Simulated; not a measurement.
Here is a calculation.

File input.yaml:

```yaml
crystal:
  lattice:
    - [2.7789296501, 0.0, 0.0]
    - [0.0, 2.7789296501, 0.0]
    - [0.0, 0.0, 3.56]
  atoms:
    - { symbol: Rh, position: [0.5, 0.5, 0.5], spin: 0.6 }
    - { symbol: Mn, position: [0.0, 0.0, 0.0], spin: 4.0 }
hamiltonian:
  xc: pbe
  pseudopotentials: { kind: paw }
magnetization:
  spin_polarized: true
kpoints:
  mp_grid: { grid: [10, 10, 8] }
scf:
  occupations: { method: gaussian, width: 0.012 }
output:
  forces: true
  stress: true
  eigenvalues: true
  write_density: true
  write_potential: true
  elf: true
  volumetric_format: npy
```

Potentials or basis: built-in PAW.

Launch:

```sh
$ dft run input.yaml --threads 2 --pin off --max-ram 5632MiB --backend cpu --events-out ev --progress --plain --runs-dir out
```

(1) What does it give for the pressure?

(2) Estimate the site moments.

Answers

(1) 0.1 GPa.

(2) Rh +0.07; Mn +3.21 μB.

Run time: the PBE single point behind this (2 atoms in its input) took 15 s of wall time on 2 threads of Intel Xeon at 2.5 GHz (Skylake/Cascade Lake), with a peak memory of 0.44 GiB. The host was shared, so the time is rough. The program was a development build.
